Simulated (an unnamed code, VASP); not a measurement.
# NiS2 (Vaesite) in two plane-wave programs, part 2 of 2

Aim: how closely do two programs agree when they are given the same cell, functional and k mesh? The two relaxations start from unlike cells of this crystal (the structure described is the unnamed code's start), so only their ends are compared.

VASP 6.6.1 and the unnamed code.

So far: The structure; VASP: relaxation of cell and atoms, PBEsol.

## Step 3: unnamed code: relaxation of cell and atoms, PBEsol

Level of this step: the unnamed code beside VASP: Kohn-Sham DFT, plane waves, PBEsol (unnamed code).

The unnamed code runs on its PAW soft_1 files.

Its own start cell and the same functional, mesh and smearing now go to the unnamed code, which takes its cutoff from its data sets.

File input.yaml:

```yaml
crystal:
  lattice:
    - [5.6865, 0.0, 0.0]
    - [0.0, 5.6865, 0.0]
    - [0.0, 0.0, 5.6865]
  atoms:
    - { symbol: Ni, position: [0.0, 0.0, 0.0], spin: 1.0 }
    - { symbol: Ni, position: [0.5, 0.0, 0.5], spin: 1.0 }
    - { symbol: Ni, position: [0.5, 0.5, 0.0], spin: 1.0 }
    - { symbol: Ni, position: [0.0, 0.5, 0.5], spin: 1.0 }
    - { symbol: S, position: [0.39482, 0.39482, 0.39482] }
    - { symbol: S, position: [0.10518, 0.60518, 0.89482] }
    - { symbol: S, position: [0.89482, 0.10518, 0.60518] }
    - { symbol: S, position: [0.60518, 0.89482, 0.10518] }
    - { symbol: S, position: [0.60518, 0.60518, 0.60518] }
    - { symbol: S, position: [0.89482, 0.39482, 0.10518] }
    - { symbol: S, position: [0.10518, 0.89482, 0.39482] }
    - { symbol: S, position: [0.39482, 0.10518, 0.89482] }
magnetization:
  spin_polarized: true
kpoints:
  mp_grid: { grid: [5, 5, 5] }
scf:
  occupations: { method: fermi_dirac, width: 0.05 }
hamiltonian:
  xc: pbesol
  pseudopotentials: { kind: paw, paw: { folder: soft_1 }, xc_functional: pbe }
relax:
  f_tol: 0.01
  max_steps: 60
  cell: { stress_tol: 0.02 }
output:
  forces: true
  stress: true
```

On the command line:

```
> dft run input.yaml --threads 4 --pin off --max-ram 8192MiB --backend cpu --events-out ev --progress --plain --runs-dir out
```

Numbers of over 12 decimals in the logs are rounded to 6 here.

Output:

```text
Engine: dft, aarch64-unknown-linux-gnu
Pseudopotentials: kind: paw
Pseudopotential: Ni, paw, valence charge 18, recommended cutoff 420 eV (normal), soft_1/Ni.paw
Pseudopotential: S, paw, valence charge 6, recommended cutoff 420 eV (normal), soft_1/S.paw
Functional definition: PBEsol
  exchange = pbesol_x
  correlation = pbesol_c
Crystal: 12 atoms, lattice volume = 183.880 Å³
Basis set: ecut = 420 eV, 3695 PW (Γ), exchange–correlation on 80×80×80 points (8 copies of the dense FFT grid, shifted against one another)
Bands: 75, of which v1, the nominal top of the filled ones, is band 60 counted from 1 (59 counted from 0)
Symmetry: 24 space group operations
Space group: Pa-3 (ITA 205), of the structure as read, at distance tolerance 5.7e-5 Å
Magnetic group: BNS 205.33 (UNI 1535), of the structure as read, at distance tolerance 5.7e-5 Å
k-points: 11 of 125
Non-local potential: Ni, projectors of the file, l = 0: 3, l = 1: 2, l = 2: 3, l = 3: 1
Non-local potential: S, projectors of the file, l = 0: 2, l = 1: 2, l = 2: 1
PAW form: soft (Blöchl's): semilocal exchange-correlation on the pseudo side does not see the compensation charge
PAW frozen core: Ni, regenerated for the run's functional, and the local potential with it (the file was generated under x = pbe(κ = 0.804, μ = 0.219515), c = pbe(β = 0.066725))
PAW frozen core: S, regenerated for the run's functional, and the local potential with it (the file was generated under x = pbe(κ = 0.804, μ = 0.219515), c = pbe(β = 0.066725))
PAW one-centre angular grid: Ni, 590 points (default); XC on 64 Gauss nodes
PAW one-centre angular grid: S, 110 points (default); XC on 64 Gauss nodes
Initial density: superposition of atomic densities (chi_scale 0.1, normalization cell, long waves kept (reshape's long-wave potential 0.00 eV rms))
Starting moments: Σ|m| = 4 μB on 4 of 12 sites
Initial wavefunctions: pseudopotential atomic-orbital guess
Functional: x = pbesol(κ = 0.804, μ = 0.123457), c = pbesol(β = 0.046)
SCF iter   1: F=—  HF=-30296.824236 eV  |F-HF|=—  |Δ(HF+E_count)|=         —  Δρ=3.85e-2 (↑2.56e-2 ↓3.85e-2)  dr2=7.88e0  dr2_m=1.73e-1  M=4.010 μB ∫|m|=4.025 μB  β_m=0.30  ethr=3.10e-3  ⟨swp⟩=7.0  Hψ=7065  notcnv=0  defer=37
Mixer restart at iter 1: flushing history
preconditioner: auto → Kerker (q_TF=auto, 2.541 Å⁻¹)  [metal: Δε(μ)=0.022 eV  Ē_g=8.455 eV  σ=0.050 eV  W_gap=0.11  n_scr=56 (ndim 8)  ℏωp=25.7 eV  f_vac=0.000  D(μ)=9.04/eV (n_scr^D=80)]
spin=Collinear: Kerker preconditioning applied to the charge; magnetization (m = ρ↑ − ρ↓) channel mixes plain (no charge-response kernel on spin).
SCF iter   2: F=—  HF=-30300.433212 eV  |F-HF|=—  |Δ(HF+E_count)|=    3.61e0  Δρ=2.52e-2 (↑1.58e-2 ↓2.52e-2)  dr2=3.37e0  dr2_m=1.16e-1  M=3.928 μB ∫|m|=3.958 μB  β_m=0.49  ethr=3.10e-3  ⟨swp⟩=2.4  Hψ=2502  notcnv=0  defer=153
SCF iter   3: F=—  HF=-30302.629407 eV  |F-HF|=—  |Δ(HF+E_count)|=    2.20e0  Δρ=2.62e-2 (↑7.96e-3 ↓2.62e-2)  dr2=2.73e0  dr2_m=1.96e-1  M=3.440 μB ∫|m|=3.516 μB  β_m=0.51  ethr=2.81e-3  ⟨swp⟩=2.4  Hψ=2165  notcnv=0  defer=153
SCF iter   4: F=—  HF=-30302.594294 eV  |F-HF|=—  |Δ(HF+E_count)|=   3.51e-2  Δρ=1.53e-2 (↑1.53e-2 ↓8.71e-3)  dr2=1.28e-1  dr2_m=1.89e-1  M=2.867 μB ∫|m|=2.988 μB  β_m=0.76  ethr=2.28e-3  ⟨swp⟩=3.3  Hψ=2911  notcnv=0  defer=153
SCF iter   5: F=—  HF=-30303.207194 eV  |F-HF|=—  |Δ(HF+E_count)|=         —  Δρ=3.27e-2 (↑3.27e-2 ↓2.77e-2)  dr2=3.07e-2  dr2_m=1.53e0  M=0.820 μB ∫|m|=1.004 μB  β_m=1.00  ethr=1.06e-4  ⟨swp⟩=2.1  Hψ=3387  notcnv=0  defer=154
Mixer restart at iter 5: flushing history
SCF iter   6: F=—  HF=-30303.073226 eV  |F-HF|=—  |Δ(HF+E_count)|=   1.34e-1  Δρ=1.30e-2 (↑2.04e-3 ↓1.30e-2)  dr2=1.55e-1  dr2_m=8.85e-2  M=0.449 μB ∫|m|=0.531 μB  β_m=0.76  ethr=4.17e-5  ⟨swp⟩=2.4  Hψ=3324  notcnv=0  defer=154
SCF iter   7: F=—  HF=-30303.134170 eV  |F-HF|=—  |Δ(HF+E_count)|=   6.09e-2  Δρ=1.48e-2 (↑1.48e-2 ↓7.09e-3)  dr2=4.95e-1  dr2_m=2.72e-2  M=0.332 μB ∫|m|=0.382 μB  β_m=0.61  ethr=4.17e-5  ⟨swp⟩=3.0  Hψ=3553  notcnv=0  defer=154
SCF iter   8: F=—  HF=-30303.043844 eV  |F-HF|=—  |Δ(HF+E_count)|=   9.03e-2  Δρ=6.21e-3 (↑2.11e-3 ↓6.21e-3)  dr2=2.06e-2  dr2_m=2.86e-2  M=0.268 μB ∫|m|=0.313 μB  β_m=0.44  ethr=4.17e-5  ⟨swp⟩=2.7  Hψ=3318  notcnv=0  defer=154
[...]
the starting moments were not kept: the SCF closed with an absolute magnetisation of 1.6e-5 μB, where they sum to 4 μB in size (4 sites). That is at most 0.1 of that sum. Measured as dr2_m measures the in/out step, that magnetisation stands 1.0e-10 eV from none, at or under the dr2_threshold of 8.6e-8 eV: it is no larger than a step whose dr2_m would equal this threshold.
SCF 5 converged in 6 iterations: F = -30303.555649 eV  dr2 = 2.62e-9
  greatest PAW one-centre occupation: 1.001 electrons in one spin orbital (limit 2), on the Ni atom at site 2 (counted from 0), in its partial waves of l = 1
relax step   5: F+E_penalty+E_count = -30303.55564871 eV  Δ(F+E_penalty+E_count) = -9.392e-4 eV  max|allowed force component| = 9.420e-4 eV/Å  Δτ_max = 0.0037 Å  P = +0.004 GPa  Ω = 168.059 Å³  energy of the carried Pulay correction = +5.078e-3 eV  (6 SCF iters, dr2 threshold 8.58e-8 eV, accepted)
[...]
SCF iter   7: F=—  HF=-30303.550327 eV  |F-HF|=—  |Δ(HF+E_count)|=   5.67e-7  Δρ=2.66e-6 (↑2.66e-6 ↓2.66e-6)  dr2=3.68e-8  dr2_m=2.63e-14  M=-0.000 μB ∫|m|=0.000 μB  β_m=0.94  ethr=7.91e-10  ⟨swp⟩=2.3  Hψ=2589  notcnv=0
SCF iter   8: F=—  HF=-30303.550327 eV  |F-HF|=—  |Δ(HF+E_count)|=   2.05e-8  Δρ=2.79e-7 (↑2.79e-7 ↓2.71e-7)  dr2=3.24e-10  dr2_m=3.56e-14  M=0.000 μB ∫|m|=0.000 μB  β_m=0.97  ethr=3.07e-11  ⟨swp⟩=3.7  Hψ=3838  notcnv=0
SCF iter   9: F=—  HF=-30303.550327 eV  |F-HF|=—  |Δ(HF+E_count)|=  9.46e-11  Δρ=2.08e-7 (↑2.08e-7 ↓2.05e-7)  dr2=2.17e-10  dr2_m=4.82e-15  M=0.000 μB ∫|m|=0.000 μB  β_m=0.98  ethr=1.00e-12  ⟨swp⟩=2.0  Hψ=2220  notcnv=0
SCF iter  10: F=—  HF=-30303.550327 eV  |F-HF|=—  |Δ(HF+E_count)|=  7.64e-11  Δρ=4.91e-8 (↑4.58e-8 ↓4.91e-8)  dr2=1.21e-11  dr2_m=4.37e-15  M=0.000 μB ∫|m|=0.000 μB  β_m=0.90  ethr=1.00e-12  ⟨swp⟩=2.0  Hψ=1817  notcnv=0
SCF iter  11: F=—  HF=-30303.550327 eV  |F-HF|=—  |Δ(HF+E_count)|=  2.18e-11  Δρ=7.61e-8 (↑7.61e-8 ↓7.52e-8)  dr2=3.12e-11  dr2_m=4.00e-16  M=0.000 μB ∫|m|=0.000 μB  β_m=0.95  ethr=1.00e-12  ⟨swp⟩=1.0  Hψ=1650  notcnv=0
SCF iter  12: F=-30303.550327 eV  HF=-30303.550327 eV  |F-HF|=7.28e-12  |Δ(HF+E_count)|=    0.00e0  Δρ=3.68e-9 (↑2.78e-9 ↓3.68e-9)  dr2=8.38e-14  dr2_m=4.14e-16  M=0.000 μB ∫|m|=0.000 μB  ethr=1.00e-12  ⟨swp⟩=5.1  Hψ=7537  notcnv=0
the starting moments were not kept: the SCF closed with an absolute magnetisation of 3.6e-8 μB, where they sum to 4 μB in size (4 sites). That is at most 0.1 of that sum. Measured as dr2_m measures the in/out step, that magnetisation stands 7.3e-16 eV from none, at or under the dr2_threshold of 1.9e-11 eV: it is no larger than a step whose dr2_m would equal this threshold.
SCF 6 converged in 12 iterations: F = -30303.550327 eV  dr2 = 8.38e-14
relax step   6: F+E_penalty+E_count = -30303.55032710 eV  Δ(F+E_penalty+E_count) = +5.322e-3 eV  max|allowed force component| = 1.193e-3 eV/Å  Δτ_max = 0.0000 Å  P = +0.013 GPa  Ω = 168.059 Å³  stress off target by 1.26e-2 GPa  SCF on the basis re-selected at this cell (its energy is not comparable with the rows above)  (12 SCF iters)
basis re-selected at this cell: Δ(F+E_penalty+E_count) = +5.322e-3 eV, ΔP = +0.008 GPa vs the last step (what re-selecting the basis moved, of the pressure what is left beyond the Pulay correction that the steps carried, after the strain that the cell walked since its last selection, with what the two solves' SCF thresholds leave and, on support functions, any second-order correction that the steps lacked; it is no m [...]
SCF converged after 12 iterations
Magnetization: 0.0000 μB (60.0000 up, 60.0000 down)
Absolute magnetization: 0.0000 μB (∫|ρ↑−ρ↓|, with the PAW one-centre terms)
Spin contamination: 0.0000 ħ² per cell (⟨S²⟩ above its minimum at these occupations)
Per-site moments (μB) at R_I (Å): [(7.192860410514989e-9, 0.956233), (7.192860335026988e-9, 0.956233), (7.19286041482228e-9, 0.956233), (7.1928605015777615e-9, 0.956233), (3.587936232497072e-10, 0.863799), (3.5879367950536524e-10, 0.863799), (3.587935432607224e-10, 0.863799), (3.587935419615768e-10, 0.863799), (3.5879359827711815e-10, 0.863799), (3.587934684093624e-10, 0.863799), (3.5879352738269525e-10, 0.863799), (3.5879360935356555e-10, 0.863799)]
Free energy (F): -30303.550327 eV
Harris-Foulkes:  -30303.550327 eV  (|F-HF|=7.28e-12)
Internal energy: -30303.489834 eV  (E = F + TS)
E sigma→0 (E₀):  -30303.520081 eV
Entropy (-TS):   -0.060493 eV (-5.041 meV/atom)
Fermi energy:    12.211714 eV
--- Per-component energies (eV) ---
  E_band       = -1393.248420
  E_kinetic    = 2210.555872
  E_local      = -16570.226540  (includes V_loc(G=0)·N_el)
  E_nonlocal   = -178.514782
  E_hartree    = 8429.530182
  E_xc         = -1155.541796
  E_vxc        = -1246.374342  (∫ρ·V_xc dr)
  E_paw        = -11228.051777  (= ΣΔE_a)
  E_vpaw       = -2467.752306  (= ΣTr[D̂ρ^β])
  E_aug_tail   = 0.003359  (compensation charges beyond the density's cutoff)
  E_ewald      = -11812.529105
  E_core_change = 1.284752  (= ΣΔE_core)
  E_smearing   = -0.060493  (= −TS)
  E_closure    = -0.000000  (closes the sum)
  Σ components = -30303.550327   (vs F -30303.550327, Δ=0.00e0)
--- Forces (eV/Å), atoms counted from 1 ---
  atom   1  Ni     0.00000000    -0.00000000    -0.00000000
  atom   2  Ni     0.00000000    -0.00000000    -0.00000000
  atom   3  Ni     0.00000000    -0.00000000     0.00000000
  atom   4  Ni    -0.00000000     0.00000000    -0.00000000
  atom   5  S     -0.00119325    -0.00119325    -0.00119325
  atom   6  S      0.00119325     0.00119325    -0.00119325
  atom   7  S     -0.00119325     0.00119325     0.00119325
  atom   8  S      0.00119325    -0.00119325     0.00119325
  atom   9  S      0.00119325     0.00119325     0.00119325
  atom  10  S     -0.00119325    -0.00119325     0.00119325
  atom  11  S      0.00119325    -0.00119325    -0.00119325
  atom  12  S     -0.00119325     0.00119325    -0.00119325
  max |Σ_I F_I| component: 1.04e-17 eV/Å
--- Stress (GPa, compression-positive) ---
        0.012622      -0.000000       0.000000
       -0.000000       0.012622       0.000000
        0.000000       0.000000       0.012622
  P = ⅓ Tr σ = 0.0126 GPa (0.126 kbar)
--- Relaxed structure (5 steps of the walk, 5 accepted, 1 SCFs on fresh bases) ---
  F+E_penalty+E_count = -30303.55032710 eV   max|allowed force component| = 1.193e-3 eV/Å   (the final SCF, on the basis selected at the relaxed cell)
  cell:  # Å, volume = 168.0594 Å³
    - [5.518499, 0, 0]
    - [0, 5.518499, 0.0]
    - [0, 0.0, 5.518499]
  atoms:
    - { symbol: Ni, position: [0, 1.7795164471170974e-19, 1.9701789235939298e-19] }
    - { symbol: Ni, position: [0.5, 1.779516447117098e-19, 0.5] }
    - { symbol: Ni, position: [0.5, 0.5, 1.9701789235939296e-19] }
    - { symbol: Ni, position: [0, 0.5, 0.5] }
    - { symbol: S, position: [0.390459, 0.390459, 0.390459] }
    - { symbol: S, position: [0.109541, 0.609541, 0.890459] }
    - { symbol: S, position: [0.890459, 0.109541, 0.609541] }
    - { symbol: S, position: [0.609541, 0.890459, 0.109541] }
    - { symbol: S, position: [0.609541, 0.609541, 0.609541] }
    - { symbol: S, position: [0.890459, 0.390459, 0.109541] }
    - { symbol: S, position: [0.109541, 0.890459, 0.390459] }
    - { symbol: S, position: [0.390459, 0.109541, 0.890459] }
```

Run time: 44 s. Hardware: 4 threads of Arm Neoverse V1, shared host; peak memory 0.75 GiB.

The column dr2 measures how far the density is from self-consistency, as an energy; F and HF (Harris–Foulkes) agree once it is small.

## Step 4: Comparison

Known differences besides the potentials themselves: the data sets hold 120 valence electrons in the unnamed code (on its PAW soft_1 files) and 88 in VASP; the cutoff is 420 eV in the unnamed code and 600 eV in VASP; the unnamed code makes its cores anew for this functional, VASP keeps those of its PBE data sets; the unnamed code adds a Pulay correction to the stress that steers its cell, VASP none. Total energies have different zeros and are not compared.

The two programs side by side:

```csv
quantity,unnamed code,VASP,difference
volume (Å³),168.06,168.31,-0.15 %
"edge a after relaxation, in the typed setting (Å)",5.519,5.521,-0.05 %
```

## Step 5: Results

```
difference in volume (relaxation of cell and atoms, PBEsol) : -0.15 %
```

What this shows: The difference in volume is -0.15 % (relaxation of cell and atoms, PBEsol), within the 1.2 % picked in this series as the mark of a large difference, as far as the stopping tolerances let one tell. The data sets hold unlike numbers of valence electrons (120 in the unnamed code and 88 in VASP), so part of the differences may come from the potentials. How closely two codes agree says nothing of how well the functional describes the real material.

[Lines on the potential files, build, host, timing and source positions are cut from VASP's logs without a mark.]

[Logs are printed without paths, hosts, clocks, repeated set-up lines and the standing remarks that a program may print on its own settings, such as how far it seeks lower states.]

[Hosts, paths, dates, database ids (printed as entryN), source tags and the programs' standing remarks are cut or masked in the printed files.]

[VASP runs that did not converge can be left out without a line of their own.]
